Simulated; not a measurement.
Input and command of a calculation (plane waves; scalar-relativistic PAW potentials unless the input names others):

```yaml
crystal:
  lattice:
    - [4.2374, 0.0, 0.0]
    - [0.0, 4.2374, 0.0]
    - [0.0, 0.0, 8.8]
  atoms:
    - { symbol: Pb, position: [0.5, 0.0, 0.16392] }
    - { symbol: Pb, position: [0.0, 0.5, 0.83608] }
    - { symbol: I, position: [0.5, 0.0, 0.66297] }
    - { symbol: I, position: [0.0, 0.5, 0.33703] }
    - { symbol: F, position: [0.0, 0.0, 0.0] }
    - { symbol: F, position: [0.5, 0.5, 0.0] }
basis:
  ecutwfc: 420
kpoints:
  mp_grid: { grid: [6, 6, 4] }
hamiltonian:
  xc: pbe
  dispersion: d3bj
  hubbard: { sites: [{ species: I, l: f, u_eff: 30.0 }] }
scf:
  occupations: { method: gaussian, width: 0.02 }
  max_iter: 100
output:
  forces: true
  eigenvalues: true
  stress: true
relax:
  adjacent_minimum: "off"
  f_tol: 0.01
  max_steps: 40
```

```bash
dft run input.yaml --threads 1 --pin off --max-ram 2560MiB --backend cpu --events-out ev --progress --plain --runs-dir out
```

Problem. Will this input run?

Solution. The program refuses it, because of a U on a shell that isn't there (hamiltonian.hubbard: not typed → {"sites": [{"species": "I", "l": "f", "u_eff": 30.0}]}). Without that key it is accepted.

Abridged log:
```
Error: inconsistent input (hamiltonian.hubbard.sites[].l, hamiltonian.hubbard.sites[].shell): the file of I doesn't list 4f, and it can't be added: PBE doesn't bind the shell 4f of the free atom, whose level lies at +1.12 eV. Type an atom or ion with it (hamiltonian.pseudopotentials.projection_atoms), take another file or name another shell
```